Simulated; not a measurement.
ZnSe: eigenvalues along the path

```
CELL_PARAMETERS angstrom
3.98000 0.00000 0.00000
-1.99000 3.44678 0.00000
0.00000 0.00000 6.53000
ATOMIC_POSITIONS crystal
Zn 0.33333 0.66667 0.00000
Zn 0.66667 0.33333 0.50000
Se 0.33333 0.66667 0.38500
Se 0.66667 0.33333 0.88500
```

Atom numbers follow the list: Zn1, Zn2, Se3, Se4.

The cell is COD entry 9008879, as deposited and not checked against the literature; nothing was relaxed.

These are results of DFT, PBE, all-electron LAPW, scalar-relativistic, not measurements.

The runs use a Γ-centred 9×9×5 k mesh, Fermi–Dirac smearing of 0.01 eV, basis error target 1 meV/atom, no spin polarisation.

Path points, in fractions of the reciprocal vectors: Γ (0.000, 0.000, 0.000), M (0.500, 0.000, 0.000), K (0.333, 0.333, 0.000), A (0.000, 0.000, 0.500), L (0.500, 0.000, 0.500), H (0.333, 0.333, 0.500). Levels in eV from the valence-band top; bands 27 to 51, counted from the lowest band of the run. The gap is 1.43 eV, direct at Γ.

```
# k(1/Å) point b27 b28 b29 b30 b31 b32 b33 b34 b35 b36 b37 b38 b39 b40 b41 b42 b43 b44 b45 b46 b47 b48 b49 b50 b51
0.000 Γ -13.39 -12.60 -6.63 -6.63 -6.58 -6.58 -6.57 -6.26 -6.26 -6.20 -6.20 -6.06 -5.18 -0.90 -0.90 -0.03 -0.03 0.00 1.43 2.25 5.70 5.70 5.95 7.08 7.08
0.114 - -13.37 -12.58 -6.63 -6.62 -6.57 -6.57 -6.56 -6.26 -6.26 -6.21 -6.20 -6.05 -5.15 -1.17 -0.97 -0.41 -0.07 -0.03 1.79 2.51 5.55 5.79 6.03 7.00 7.21
0.228 - -13.30 -12.54 -6.63 -6.61 -6.57 -6.55 -6.55 -6.27 -6.26 -6.23 -6.20 -6.03 -5.05 -1.78 -1.15 -1.11 -0.18 -0.13 2.39 3.05 5.32 6.03 6.17 6.91 7.59
0.342 - -13.19 -12.48 -6.63 -6.59 -6.56 -6.52 -6.52 -6.28 -6.26 -6.25 -6.20 -6.01 -4.91 -2.48 -1.85 -1.40 -0.35 -0.31 2.92 3.43 5.33 6.09 6.34 7.21 7.70
0.456 - -13.05 -12.41 -6.62 -6.56 -6.54 -6.49 -6.48 -6.29 -6.27 -6.25 -6.19 -5.99 -4.77 -3.10 -2.54 -1.67 -0.56 -0.55 3.29 3.44 5.51 6.01 6.57 7.52 7.88
0.570 - -12.89 -12.35 -6.60 -6.54 -6.52 -6.45 -6.44 -6.30 -6.27 -6.25 -6.19 -5.97 -4.73 -3.54 -3.12 -1.91 -0.87 -0.73 3.28 3.52 5.33 6.23 6.65 7.90 8.30
0.684 - -12.74 -12.31 -6.59 -6.53 -6.47 -6.42 -6.39 -6.32 -6.25 -6.24 -6.19 -5.95 -4.86 -3.89 -3.36 -2.10 -1.21 -0.89 3.15 3.59 5.08 6.50 6.64 8.12 8.47
0.798 - -12.62 -12.29 -6.58 -6.52 -6.42 -6.40 -6.34 -6.33 -6.23 -6.20 -6.18 -5.98 -5.01 -4.25 -3.27 -2.22 -1.50 -0.99 3.06 3.61 4.91 6.61 6.81 7.88 8.76
0.911 M -12.57 -12.29 -6.58 -6.52 -6.40 -6.40 -6.35 -6.32 -6.22 -6.18 -6.11 -6.07 -5.04 -4.41 -3.20 -2.27 -1.62 -1.02 3.03 3.60 4.85 6.60 7.00 7.70 8.84
0.977 - -12.57 -12.29 -6.58 -6.52 -6.40 -6.39 -6.35 -6.32 -6.22 -6.18 -6.11 -6.07 -5.03 -4.41 -3.19 -2.32 -1.63 -1.08 3.13 3.69 4.83 6.56 6.99 7.78 8.82
1.043 - -12.55 -12.29 -6.57 -6.51 -6.39 -6.38 -6.34 -6.32 -6.23 -6.19 -6.11 -6.06 -5.01 -4.40 -3.18 -2.46 -1.65 -1.24 3.41 3.91 4.75 6.50 6.97 7.98 8.76
1.109 - -12.53 -12.29 -6.56 -6.51 -6.39 -6.37 -6.33 -6.32 -6.23 -6.20 -6.10 -6.04 -4.97 -4.39 -3.20 -2.61 -1.70 -1.47 3.83 4.21 4.64 6.51 6.93 8.21 8.65
1.175 - -12.50 -12.30 -6.56 -6.50 -6.39 -6.36 -6.32 -6.32 -6.24 -6.22 -6.10 -6.02 -4.92 -4.39 -3.30 -2.69 -1.78 -1.70 4.34 4.38 4.66 6.63 6.89 8.45 8.50
1.240 - -12.47 -12.30 -6.56 -6.48 -6.39 -6.36 -6.31 -6.30 -6.25 -6.23 -6.09 -6.01 -4.84 -4.40 -3.48 -2.66 -1.96 -1.84 4.27 4.88 4.95 6.85 6.88 8.32 8.63
1.306 - -12.43 -12.31 -6.56 -6.46 -6.40 -6.37 -6.29 -6.28 -6.26 -6.23 -6.08 -6.00 -4.76 -4.43 -3.66 -2.56 -2.14 -1.96 4.15 5.21 5.33 6.98 7.15 8.11 8.64
1.372 - -12.40 -12.33 -6.56 -6.44 -6.41 -6.37 -6.28 -6.27 -6.26 -6.24 -6.06 -6.01 -4.66 -4.49 -3.80 -2.43 -2.25 -2.10 4.07 5.40 5.54 7.30 7.45 7.89 8.50
1.438 K -12.36 -12.36 -6.56 -6.42 -6.42 -6.37 -6.27 -6.27 -6.26 -6.24 -6.03 -6.03 -4.57 -4.57 -3.85 -2.29 -2.27 -2.27 4.04 5.53 5.53 7.63 7.63 7.67 8.41
1.569 - -12.45 -12.30 -6.56 -6.45 -6.40 -6.37 -6.28 -6.27 -6.26 -6.26 -6.11 -5.96 -4.74 -4.38 -3.66 -2.63 -2.16 -1.90 4.15 5.21 5.55 7.02 7.27 7.68 8.34
1.701 - -12.59 -12.29 -6.56 -6.48 -6.42 -6.39 -6.35 -6.29 -6.28 -6.26 -6.16 -5.92 -4.80 -4.08 -3.22 -3.00 -1.84 -1.49 4.48 4.77 5.29 6.25 6.90 7.69 8.08
1.832 - -12.76 -12.31 -6.56 -6.53 -6.46 -6.45 -6.41 -6.29 -6.28 -6.26 -6.18 -5.94 -4.72 -3.62 -3.23 -2.68 -1.43 -1.08 4.31 4.81 5.06 5.61 6.67 7.28 8.35
1.964 - -12.95 -12.37 -6.58 -6.57 -6.50 -6.50 -6.45 -6.29 -6.27 -6.26 -6.19 -5.98 -4.70 -3.13 -3.00 -2.11 -0.99 -0.71 3.81 4.41 5.20 5.59 6.55 6.93 8.15
2.095 - -13.12 -12.45 -6.62 -6.58 -6.54 -6.53 -6.49 -6.28 -6.27 -6.25 -6.19 -6.01 -4.84 -2.65 -2.26 -1.58 -0.59 -0.40 3.25 3.90 5.06 6.06 6.45 6.81 8.05
2.227 - -13.27 -12.53 -6.63 -6.60 -6.56 -6.55 -6.53 -6.27 -6.26 -6.24 -6.20 -6.03 -5.01 -1.95 -1.47 -1.13 -0.28 -0.18 2.59 3.27 5.21 6.08 6.27 6.82 7.77
2.359 - -13.36 -12.58 -6.63 -6.62 -6.57 -6.57 -6.56 -6.26 -6.26 -6.21 -6.20 -6.05 -5.14 -1.25 -1.00 -0.50 -0.09 -0.04 1.88 2.59 5.51 5.82 6.06 6.98 7.26
2.490 Γ -13.39 -12.60 -6.63 -6.63 -6.58 -6.58 -6.57 -6.26 -6.26 -6.20 -6.20 -6.06 -5.18 -0.90 -0.90 -0.03 -0.03 0.00 1.43 2.25 5.70 5.70 5.95 7.08 7.08
2.550 - -13.39 -12.61 -6.63 -6.63 -6.58 -6.58 -6.57 -6.26 -6.26 -6.20 -6.20 -6.09 -5.12 -0.89 -0.89 -0.14 -0.04 -0.04 1.56 2.26 5.70 5.70 5.92 7.06 7.06
2.610 - -13.37 -12.63 -6.63 -6.63 -6.58 -6.58 -6.57 -6.25 -6.25 -6.20 -6.20 -6.16 -4.96 -0.87 -0.87 -0.47 -0.07 -0.07 1.85 2.29 5.72 5.72 5.83 6.99 6.99
2.671 - -13.33 -12.67 -6.62 -6.62 -6.58 -6.58 -6.57 -6.25 -6.25 -6.25 -6.21 -6.21 -4.73 -0.87 -0.83 -0.83 -0.11 -0.11 2.18 2.34 5.73 5.76 5.76 6.88 6.88
2.731 - -13.29 -12.73 -6.62 -6.62 -6.59 -6.59 -6.56 -6.33 -6.25 -6.25 -6.21 -6.21 -4.45 -1.30 -0.78 -0.78 -0.17 -0.17 2.41 2.48 5.67 5.81 5.81 6.75 6.75
2.791 - -13.24 -12.80 -6.62 -6.62 -6.59 -6.59 -6.56 -6.39 -6.24 -6.24 -6.21 -6.21 -4.13 -1.74 -0.72 -0.72 -0.24 -0.24 2.50 2.69 5.70 5.88 5.88 6.60 6.60
2.851 - -13.17 -12.87 -6.62 -6.62 -6.60 -6.60 -6.55 -6.45 -6.24 -6.24 -6.22 -6.22 -3.78 -2.17 -0.65 -0.65 -0.32 -0.32 2.59 2.81 5.85 5.96 5.96 6.46 6.46
2.911 - -13.10 -12.95 -6.61 -6.61 -6.60 -6.60 -6.54 -6.49 -6.23 -6.23 -6.22 -6.22 -3.41 -2.60 -0.57 -0.57 -0.40 -0.40 2.69 2.83 6.06 6.06 6.11 6.31 6.31
2.971 A -13.03 -13.03 -6.61 -6.61 -6.61 -6.61 -6.52 -6.52 -6.23 -6.23 -6.23 -6.23 -3.01 -3.01 -0.49 -0.49 -0.49 -0.49 2.78 2.78 6.18 6.18 6.18 6.18 6.47
3.085 - -13.01 -13.01 -6.61 -6.61 -6.60 -6.60 -6.52 -6.52 -6.23 -6.23 -6.22 -6.22 -3.02 -3.02 -0.70 -0.70 -0.55 -0.55 3.02 3.02 5.83 5.83 6.30 6.30 6.70
3.199 - -12.95 -12.95 -6.61 -6.61 -6.58 -6.58 -6.51 -6.51 -6.23 -6.23 -6.22 -6.22 -3.08 -3.08 -1.15 -1.15 -0.70 -0.70 3.51 3.51 5.42 5.42 6.63 6.63 6.83
3.313 - -12.86 -12.86 -6.60 -6.60 -6.56 -6.56 -6.49 -6.49 -6.23 -6.23 -6.22 -6.22 -3.27 -3.27 -1.55 -1.55 -0.92 -0.92 3.80 3.80 5.27 5.27 6.88 6.88 7.11
3.427 - -12.75 -12.75 -6.59 -6.59 -6.53 -6.53 -6.47 -6.47 -6.22 -6.22 -6.21 -6.21 -3.64 -3.64 -1.74 -1.74 -1.15 -1.15 3.67 3.67 5.28 5.28 7.21 7.21 7.63
3.541 - -12.63 -12.63 -6.58 -6.58 -6.50 -6.50 -6.43 -6.43 -6.22 -6.22 -6.19 -6.19 -4.12 -4.12 -1.75 -1.75 -1.37 -1.37 3.41 3.41 5.10 5.10 7.89 7.89 8.08
3.655 - -12.53 -12.53 -6.57 -6.57 -6.48 -6.48 -6.38 -6.38 -6.21 -6.21 -6.16 -6.16 -4.58 -4.58 -1.69 -1.69 -1.55 -1.55 3.18 3.18 4.84 4.84 8.35 8.35 8.54
3.769 - -12.45 -12.45 -6.56 -6.56 -6.46 -6.46 -6.34 -6.34 -6.21 -6.21 -6.10 -6.10 -4.93 -4.93 -1.66 -1.66 -1.62 -1.62 3.03 3.03 4.65 4.65 8.47 8.47 8.86
3.883 L -12.43 -12.43 -6.56 -6.56 -6.46 -6.46 -6.33 -6.33 -6.21 -6.21 -6.06 -6.06 -5.07 -5.07 -1.70 -1.70 -1.59 -1.59 2.98 2.98 4.58 4.58 8.50 8.50 8.92
3.948 - -12.42 -12.42 -6.56 -6.56 -6.46 -6.46 -6.33 -6.33 -6.21 -6.21 -6.06 -6.06 -5.06 -5.06 -1.82 -1.82 -1.53 -1.53 3.04 3.04 4.62 4.62 8.24 8.24 9.14
4.014 - -12.42 -12.42 -6.55 -6.55 -6.46 -6.46 -6.33 -6.33 -6.21 -6.21 -6.05 -6.05 -5.05 -5.05 -2.03 -2.03 -1.46 -1.46 3.20 3.20 4.74 4.74 7.84 7.84 9.36
4.080 - -12.41 -12.41 -6.53 -6.53 -6.45 -6.45 -6.33 -6.33 -6.22 -6.22 -6.04 -6.04 -5.02 -5.02 -2.28 -2.28 -1.41 -1.41 3.40 3.40 4.97 4.97 7.45 7.45 9.42
4.146 - -12.39 -12.39 -6.52 -6.52 -6.45 -6.45 -6.34 -6.34 -6.23 -6.23 -6.02 -6.02 -5.00 -5.00 -2.55 -2.55 -1.37 -1.37 3.58 3.58 5.31 5.31 7.11 7.11 9.31
4.212 - -12.38 -12.38 -6.50 -6.50 -6.45 -6.45 -6.33 -6.33 -6.24 -6.24 -6.01 -6.01 -4.97 -4.97 -2.79 -2.79 -1.34 -1.34 3.71 3.71 5.70 5.70 6.87 6.87 9.13
4.277 - -12.36 -12.36 -6.49 -6.49 -6.45 -6.45 -6.33 -6.33 -6.25 -6.25 -5.99 -5.99 -4.95 -4.95 -2.99 -2.99 -1.31 -1.31 3.79 3.79 6.02 6.02 6.81 6.81 8.99
4.343 - -12.35 -12.35 -6.47 -6.47 -6.46 -6.46 -6.32 -6.32 -6.26 -6.26 -5.98 -5.98 -4.95 -4.95 -3.11 -3.11 -1.29 -1.29 3.82 3.82 6.11 6.11 6.94 6.94 9.01
4.409 H -12.35 -12.35 -6.47 -6.47 -6.46 -6.46 -6.31 -6.31 -6.27 -6.27 -5.97 -5.97 -4.95 -4.95 -3.15 -3.15 -1.28 -1.28 3.83 3.83 6.11 6.11 7.02 7.02 9.31
4.540 - -12.37 -12.37 -6.49 -6.49 -6.45 -6.45 -6.34 -6.34 -6.25 -6.25 -6.00 -6.00 -4.90 -4.90 -3.01 -3.01 -1.31 -1.31 3.83 3.83 6.11 6.11 6.87 6.87 8.49
4.672 - -12.43 -12.43 -6.51 -6.51 -6.44 -6.44 -6.40 -6.40 -6.23 -6.23 -6.08 -6.08 -4.69 -4.69 -2.65 -2.65 -1.41 -1.41 3.89 3.89 5.94 5.94 6.81 6.81 7.92
4.804 - -12.54 -12.54 -6.53 -6.53 -6.47 -6.47 -6.44 -6.44 -6.23 -6.23 -6.15 -6.15 -4.32 -4.32 -2.19 -2.19 -1.54 -1.54 4.04 4.04 5.61 5.61 6.66 6.66 7.88
4.935 - -12.67 -12.67 -6.57 -6.57 -6.52 -6.52 -6.46 -6.46 -6.23 -6.23 -6.19 -6.19 -3.85 -3.85 -1.76 -1.76 -1.55 -1.55 4.21 4.21 5.25 5.25 6.52 6.52 7.99
5.067 - -12.81 -12.81 -6.59 -6.59 -6.55 -6.55 -6.48 -6.48 -6.23 -6.23 -6.21 -6.21 -3.40 -3.40 -1.62 -1.62 -1.17 -1.17 4.19 4.19 5.03 5.03 6.59 6.59 7.59
5.198 - -12.92 -12.92 -6.61 -6.61 -6.58 -6.58 -6.50 -6.50 -6.23 -6.23 -6.22 -6.22 -3.12 -3.12 -1.27 -1.27 -0.80 -0.80 3.71 3.71 5.27 5.27 6.67 6.67 6.95
5.330 - -13.00 -13.00 -6.61 -6.61 -6.60 -6.60 -6.51 -6.51 -6.23 -6.23 -6.22 -6.22 -3.03 -3.03 -0.76 -0.76 -0.57 -0.57 3.09 3.09 5.76 5.76 6.34 6.34 6.73
5.461 A -13.03 -13.03 -6.61 -6.61 -6.61 -6.61 -6.52 -6.52 -6.23 -6.23 -6.23 -6.23 -3.01 -3.01 -0.49 -0.49 -0.49 -0.49 2.78 2.78 6.18 6.18 6.18 6.18 6.47
```

Time and hardware: the run behind this (4 atoms in its input) needed 63 s of wall time on one thread (processor not recorded). The program was a development build.
